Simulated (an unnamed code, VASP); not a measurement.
# Cross-check of Si31C31N between VASP and the unnamed code, part 2 of 3

Wanted: the spread between two codes on one cell, functional and k mesh. Of the first pair: The structure shown is the start of the unnamed-code relaxation below; VASP solves that cell, so the two are compared at the walk's first step.

VASP 6.6.1 and the unnamed code.

So far. Step 3 (VASP: single point, LDA, start cell, pair 1): The run ends at a pressure of 1.60 GPa, with forces up to 2.8 eV/Å.

## 4. Comparison

Known differences besides the potentials themselves: VASP starts from the moments at which the unnamed code ended; the cutoff is 420 eV in the unnamed code and 520 eV in VASP (PREC = Accurate, projectors in real space); VASP's log shows a relativistic correction to its local exchange, the unnamed code's none. Total energies have different zeros and are not compared.

Forces on 8 of the 63 atoms, those with the largest forces and the largest differences (eV/Å; atoms numbered as in POSCAR):

```tsv
atom	unnamed code x, y, z	VASP x, y, z
Si8	1.110, 0.260, -1.709	1.106, 0.249, -1.704
Si15	0.786, -1.391, 0.768	0.779, -1.388, 0.759
Si16	1.472, 0.303, 1.472	1.471, 0.307, 1.471
Si22	-1.218, -1.194, -1.216	-1.213, -1.193, -1.214
Si29	-0.079, -1.167, 1.547	-0.080, -1.169, 1.549
C41	-1.199, -1.087, -1.076	-1.189, -1.084, -1.071
C48	1.354, -1.391, 0.474	1.348, -1.387, 0.473
N63	-1.648, 1.396, 1.805	-1.648, 1.395, 1.805
```

The forces differ by 3.7 meV/Å r.m.s., which is 0.6 % of the r.m.s. force of 0.662 eV/Å (both taken over all components). Moments aren't recorded for both runs of this pair, so they may hold unlike magnetic states. The cell carries a charge of -1 e against a uniform background, so its pressure also hangs on how the neutralising background is counted, and in a defect's cell a gap may be the spacing between its levels.

## 5. The unnamed code: relaxation, LDA

This run makes the geometry at which the two programs are then compared.

The structure compared here is the end of the unnamed-code relaxation.

This is the run of step 2 again, met here at its other cell.

## 6. VASP: single point, LDA, relaxed atoms in a fixed cell, pair 2

The same cell, functional (in two slightly different forms), mesh and smearing now go to VASP, with its own data sets.

The input, INCAR:

```
SYSTEM = Si31C31N
PREC = Accurate
ENCUT = 520
EDIFF = 1E-06
NELM = 200
ISMEAR = -1
SIGMA = 0.01
LREAL = Auto
ALGO = Normal
GGA = PW92
NELECT = 254
NBANDS = 176
ISPIN = 2
MAGMOM = 0 -0 -0 -0 0 -0 -0 0 0.01 -0 0 -0 0 -0 0 0 0.01 0 -0 -0 0 0 -0 0 0 0 0 -0 0 0 0 0 0 0 0 0 0 0 0.02 0.03 0.28 0.02 0 0 0 0 0.02 0.28 0.03 0.02 0 0 0 0 0 0 0 0 0.26 0.02 0.02 0.02 0.01
LORBIT = 11
LWAVE = .FALSE.
LCHARG = .FALSE.
ISIF = 2
ISYM = 0
NUPDOWN = 2
LASPH = .TRUE.
GGA_COMPAT = .FALSE.
NCORE = 2
```

The input, POSCAR:

```
Si31C31N
1.0
    8.6579456800      0.0000000000      0.0000000000
    0.0000000000      0.0000000000     -8.6579456800
    0.0000000000      8.6579456800      0.0000000000
Si C N
31 31 1
Direct
    0.9999402548      0.9997816032      0.9998385109
    0.0003636149      0.2505153243      0.2509425508
    0.2506739758      0.0002049634      0.2509425508
    0.2500829778      0.2499243262      0.0004255032
    0.9998888214      0.9997301698      0.5003806499
    0.9996811390      0.2496172340      0.7500648205
    0.2497758856      0.9995224876      0.7500648205
    0.2512999256      0.2511412741      0.5047817933
    0.0000857679      0.5001282368      0.9993666349
    0.0013591175      0.7498933483      0.2494256074
    0.2529314328      0.5006169686      0.2518787028
    0.2504477350      0.7484635736      0.9993804178
    0.0002102367      0.4999709238      0.4996882478
    0.9999883744      0.7484389101      0.7493729536
    0.2519119286      0.4947597204      0.7479368468
    0.2532719340      0.7480193507      0.5002615082
    0.5002868884      0.9999271164      0.9993666349
    0.5007756200      0.2527727812      0.2518787028
    0.7500519998      0.0012004660      0.2494256074
    0.7486222252      0.2502890835      0.9993804178
    0.5001295752      0.0000515852      0.4996882478
    0.4949183719      0.2517532770      0.7479368468
    0.7485975616      0.9998297228      0.7493729536
    0.7481780022      0.2531132825      0.5002615082
    0.5002333036      0.5000746521      0.9998646287
    0.5012416648      0.7491482263      0.2509631784
    0.7493068778      0.5010830134      0.2509631784
    0.7500746437      0.7499159922      0.9982304923
    0.5003946801      0.7477157604      0.7463941073
    0.7478744119      0.5002360286      0.7463941073
    0.7487218809      0.7485632294      0.4984161985
    0.1252234675      0.1250648159      0.1256861575
    0.1276484621      0.3752213712      0.3775496740
    0.3753800227      0.1274898105      0.3775496740
    0.3753368518      0.3751782003      0.1249082780
    0.1241516314      0.1239929798      0.6253661067
    0.1246307451      0.3747686361      0.8758087562
    0.3749272877      0.1244720936      0.8758087562
    0.1253914323      0.6241099590      0.1243964504
    0.1252560562      0.8756905350      0.3756654761
    0.3680486011      0.6355054300      0.3657132266
    0.3757775597      0.8758882454      0.1240104696
    0.1277226252      0.6225681551      0.6251250288
    0.1250091406      0.8742294349      0.8750246938
    0.3753627442      0.6225059224      0.8725192534
    0.3750666619      0.8759398068      0.6253800857
    0.6242686104      0.1252327808      0.1243964504
    0.6356640815      0.3678899496      0.3657132266
    0.8758491865      0.1250974046      0.3756654761
    0.8760468968      0.3756189081      0.1240104696
    0.6227268066      0.1275639736      0.6251250288
    0.6226645739      0.3752040927      0.8725192534
    0.8743880864      0.1248504891      0.8750246938
    0.8760984582      0.3749080103      0.6253800857
    0.6260491946      0.6258905431      0.1240033964
    0.6259803238      0.8767298696      0.3741950342
    0.8768885211      0.6258216722      0.3741950342
    0.8753366574      0.8751780060      0.1246122778
    0.6348547138      0.6346960624      0.6313784113
    0.6241434120      0.8751985026      0.8745571295
    0.8753571540      0.6239847605      0.8745571295
    0.8755183512      0.8753596998      0.6243954705
    0.3586955064      0.3585368549      0.6403126585
```

The input, KPOINTS:

```
Points of the shifted mesh
1
Reciprocal
 0.2500000000  0.2500000000  0.2500000000 1
```

The projector-augmented-wave data sets are Si, C and N (LDA family, release 64).

Run with:

```console
$ mpirun -np 8 vasp_std
```

Numbers of over 12 decimals in the logs are rounded to 6 here.

Log:

```text
[banner, memory and clock lines left out]
running    8 mpi-ranks, on    1 nodes
[...]
[... a notice as in an earlier step ...]

 LDA part: xc-table for (Slater(with rela. corr.)+PW92), standard interpolation
 POSCAR, INCAR and KPOINTS ok, starting setup
[...]
entering main loop
       N       E                     dE             d eps       ncg     rms          rms(c)
DAV:   1     0.751829735983E+03    0.75183E+03   -0.11605E+05   704   0.130E+03
DAV:   2    -0.487931918631E+03   -0.12398E+04   -0.11702E+04   856   0.238E+02
DAV:   3    -0.576005807783E+03   -0.88074E+02   -0.87094E+02   864   0.596E+01
DAV:   4    -0.578052045891E+03   -0.20462E+01   -0.20378E+01   864   0.101E+01
DAV:   5    -0.578120574210E+03   -0.68528E-01   -0.68462E-01   880   0.173E+00BRMIX: very serious problems
 the old and the new charge density differ
 old charge density:   253.00000 new  254.00001
    0.523E+01
DAV:   6    -0.514927432862E+03    0.63193E+02   -0.20347E+02   832   0.241E+01    0.239E+01
DAV:   7    -0.512740694153E+03    0.21867E+01   -0.17095E+01   888   0.745E+00    0.982E+00
DAV:   8    -0.512194960405E+03    0.54573E+00   -0.13407E+00   840   0.241E+00    0.371E+00
DAV:   9    -0.512120513592E+03    0.74447E-01   -0.16907E-01   824   0.101E+00    0.117E+00
[...]
DAV:  14    -0.512124387055E+03    0.10711E-04   -0.17681E-04   856   0.265E-02    0.235E-02
DAV:  15    -0.512124386727E+03    0.32763E-06   -0.32918E-05   832   0.125E-02    0.146E-02
DAV:  16    -0.512124385751E+03    0.97597E-06   -0.66399E-06   744   0.472E-03
   1 F= -.51212439E+03 E0= -.51212439E+03  d E =-.710381E-12  mag=     2.0000
```

From OUTCAR (step 6):

```text
  FREE ENERGIE OF THE ION-ELECTRON SYSTEM (eV)
  ---------------------------------------------------
  free  energy   TOTEN  =      -512.1243857511 eV

  energy  without entropy=     -512.1243857511  energy(sigma->0) =     -512.12438575

 magnetization (x)
# of ion       s       p       d       tot
------------------------------------------
    1       -0.000  -0.000   0.000  -0.000
    2       -0.000  -0.001   0.000  -0.001
    3       -0.000  -0.001   0.000  -0.001
    4       -0.000  -0.000   0.000  -0.001
    5        0.000   0.007   0.000   0.007
    6       -0.000  -0.001   0.000  -0.001
    7       -0.000  -0.001   0.000  -0.001
    8        0.000   0.001   0.000   0.001
    9        0.002   0.006   0.000   0.009
   10       -0.000  -0.001   0.000  -0.001
   11       -0.000  -0.001   0.000  -0.001
   12       -0.000  -0.000   0.000  -0.001
   13       -0.000   0.000   0.000  -0.000
[...]
--------------------------------------------------
tot          0.082   0.913   0.000   0.995
```

The run ends at a pressure of 2.58 GPa, with forces up to 0.016 eV/Å.

## 7. Comparison

What differs besides the data sets and the points named for the pairs above, as far as they apply: site moments are counted in spheres of each program's own size. Total energies have different zeros and are not compared.

The two programs side by side:

```tsv
quantity	unnamed code	VASP	difference
total moment, fixed by the input (μB)	2.00	2.00	0.00
moment on C41 (μB)	0.28	0.27	+0.01
moment on C48 (μB)	0.28	0.27	+0.01
moment on C59 (μB)	0.26	0.25	+0.01
```

The largest component of a force difference here is 7 meV/Å. The cell carries a charge of -1 e against a uniform background, so its pressure also hangs on how the neutralising background is counted, and in a defect's cell a gap may be the spacing between its levels.

## 8. The unnamed code: single point, LDA, pair 3

With cell and atoms fixed, the geometry can't cause a difference; cores, projectors, grids and the points listed under the comparison can.

The cell is taken from a series of runs on this material, whose earlier steps may have relaxed, scaled, displaced or heated it; both programs get it as it stands.

The input, input.yaml:

```yaml
crystal:
  lattice:
    - [8.65794568, 0.0, 0.0]
    - [0.0, 0.0, -8.65794568]
    - [0.0, 8.65794568, 0.0]
  atoms:
    - { symbol: Si, position: [-5.2883e-05, -0.000225259, -0.000161489] }
    - { symbol: Si, position: [0.000371886, 0.250508269, 0.250942782] }
    - { symbol: Si, position: [0.250681031, 0.000196693, 0.250942319] }
    - { symbol: Si, position: [0.250095557, 0.249911747, 0.000425503] }
    - { symbol: C, position: [0.125230097, 0.125058186, 0.125686158] }
    - { symbol: C, position: [0.127651108, 0.375216029, 0.377549201] }
    - { symbol: C, position: [0.375385365, 0.127487165, 0.377550147] }
    - { symbol: C, position: [0.375344374, 0.375170678, 0.124908278] }
    - { symbol: Si, position: [-0.000108111, -0.000272897, 0.50038065] }
    - { symbol: Si, position: [-0.000306369, 0.249611236, 0.750070365] }
    - { symbol: Si, position: [0.249781884, -0.000490004, 0.750059276] }
    - { symbol: Si, position: [0.251305885, 0.251135314, 0.504781793] }
    - { symbol: C, position: [0.124157782, 0.123986829, 0.625366107] }
    - { symbol: C, position: [0.124641438, 0.374765261, 0.875807058] }
    - { symbol: C, position: [0.374930663, 0.1244614, 0.875810455] }
    - { symbol: "N", position: [0.358695506, 0.358536855, 0.640312658] }
    - { symbol: Si, position: [9.0296e-05, 0.500123618, -0.000638256] }
    - { symbol: Si, position: [0.001362006, 0.749882271, 0.249421461] }
    - { symbol: Si, position: [0.252931869, 0.500602494, 0.25187766] }
    - { symbol: Si, position: [0.250449344, 0.748459573, -0.00061948] }
    - { symbol: C, position: [0.125398703, 0.624103984, 0.124396799] }
    - { symbol: C, position: [0.125261133, 0.875684803, 0.375666708] }
    - { symbol: C, position: [0.368050541, 0.63549477, 0.365711287] }
    - { symbol: C, position: [0.375779786, 0.875880146, 0.124006572] }
    - { symbol: Si, position: [0.000211525, 0.499959008, 0.499686199] }
    - { symbol: Si, position: [4.38e-07, 0.748429505, 0.749373688] }
    - { symbol: Si, position: [0.251916335, 0.494760002, 0.747932829] }
    - { symbol: Si, position: [0.253271687, 0.748014314, 0.500257014] }
    - { symbol: C, position: [0.127725618, 0.622565457, 0.625120694] }
    - { symbol: C, position: [0.125006325, 0.874221373, 0.875024384] }
    - { symbol: C, position: [0.375370124, 0.622501062, 0.872515352] }
    - { symbol: C, position: [0.375072052, 0.875930596, 0.625381303] }
    - { symbol: Si, position: [0.500291507, -7.7411e-05, -0.000628474] }
    - { symbol: Si, position: [0.500790095, 0.252772345, 0.251879746] }
    - { symbol: Si, position: [0.750063077, 0.001197577, 0.249429754] }
    - { symbol: Si, position: [0.748626226, 0.250287475, -0.000619684] }
    - { symbol: C, position: [0.624274585, 0.12522551, 0.124396101] }
    - { symbol: C, position: [0.635674742, 0.367888009, 0.365715166] }
    - { symbol: C, position: [0.875854918, 0.125092328, 0.375664244] }
    - { symbol: C, position: [0.876054996, 0.375616682, 0.124014367] }
    - { symbol: Si, position: [0.500141491, 5.0297e-05, 0.499690296] }
    - { symbol: Si, position: [0.494918091, 0.25174887, 0.747940865] }
    - { symbol: Si, position: [0.748606966, -0.00018234, 0.749372219] }
    - { symbol: Si, position: [0.748183039, 0.253113529, 0.500266002] }
    - { symbol: C, position: [0.622729504, 0.127560981, 0.625129363] }
    - { symbol: C, position: [0.622669434, 0.375196713, 0.872523155] }
    - { symbol: C, position: [0.874396148, 0.124853305, 0.875025003] }
    - { symbol: C, position: [0.876107669, 0.37490262, 0.625378869] }
    - { symbol: Si, position: [0.500238674, 0.500069282, -0.000135371] }
    - { symbol: Si, position: [0.501247739, 0.749135965, 0.250966596] }
    - { symbol: Si, position: [0.749319139, 0.50107694, 0.25095976] }
    - { symbol: Si, position: [0.750080517, 0.749910119, -0.001769508] }
    - { symbol: C, position: [0.626054535, 0.625885203, 0.124003396] }
    - { symbol: C, position: [0.625978803, 0.876724089, 0.374193202] }
    - { symbol: C, position: [0.876894301, 0.625823193, 0.374196867] }
    - { symbol: C, position: [0.875341537, 0.875173126, 0.124612278] }
    - { symbol: Si, position: [0.500402106, 0.747711713, 0.746391763] }
    - { symbol: Si, position: [0.74787846, 0.500228602, 0.746396451] }
    - { symbol: Si, position: [0.748721098, 0.748564013, 0.498416199] }
    - { symbol: C, position: [0.634863278, 0.634687498, 0.631378411] }
    - { symbol: C, position: [0.624151102, 0.875192532, 0.874555236] }
    - { symbol: C, position: [0.875363125, 0.62397707, 0.874559023] }
    - { symbol: C, position: [0.875516979, 0.875361072, 0.62439547] }
total_charge: -1
basis:
  ecutwfc: 420
  xc_grid: 2
hamiltonian:
  xc: lda
kpoints:
  mp_grid: { grid: [2, 2, 2], shift: [0.5, 0.5, 0.5] }
magnetization:
  spin_polarized: true
  initial_magnetization: 2
  spin_locking: { lock_magnetization: hard }
scf:
  occupations: { method: fermi_dirac, width: 0.01 }
  max_iter: 120
output:
  forces: true
  efg: {}
  eigenvalues: true
```

Run with:

```console
$ dft run input.yaml --threads 2 --pin off --max-ram 3768MiB --backend cpu --events-out ev --progress --plain --runs-dir out
```

Log:

```text
Warning: at least one further symmetry operation maps every atom of the structure, as the run holds it, onto an atom to within 2.06e-5 (fractional), and is not used: no operation is sought that the atoms, as the run holds them, miss by more than 2.00e-5, twice crystal.symmetry.tolerance (1.0e-5). The run uses 1 unitary operations. The run imposes no operation that its atoms and lattice do not hold. Figures that only  [...]
[...]
Crystal: 63 atoms, lattice volume = 649.000 Å³
[...]
atom  63  C  V_zz =    +0.264028   η = 0.8199   by run symmetry: allowed
[...]
--- Band table (eV; the first three rows and the last of 8) ---
  k-point 0 ↑: bands = [... 123 lower, 8.7687, 8.7983, 9.1256, 9.4821, 9.8120, 11.4318, 11.4759, 11.5095, ... 60 higher]
  k-point 1 ↑: bands = [... 123 lower, 8.5529, 8.7539, 8.7763, 9.8348, 9.8377, 11.4510, 11.4687, 11.4770, ... 60 higher]
  k-point 2 ↑: bands = [... 123 lower, 8.7722, 8.8186, 9.1318, 9.4731, 9.8134, 11.4362, 11.4842, 11.5014, ... 60 higher]
  k-point 3 ↓: bands = [... 123 lower, 8.8581, 8.8744, 9.4862, 10.1339, 10.4769, 11.4559, 11.5093, 11.5338, ... 60 higher]
```

The job ended after 3.7 min (2 threads of Arm Neoverse N1, shared host; peak memory 1.8 GiB).

(Part 2 of 3 ends here.)

[Lines on the potential files, build, host, timing and source positions are cut from VASP's logs without a mark.]

[Logs are printed without paths, hosts, clocks, repeated set-up lines and the standing remarks that a program may print on its own settings, such as how far it seeks lower states.]

[Hosts, paths, dates, database ids (printed as entryN), source tags and the programs' standing remarks are cut or masked in the printed files.]

[VASP runs that did not converge can be left out without a line of their own.]
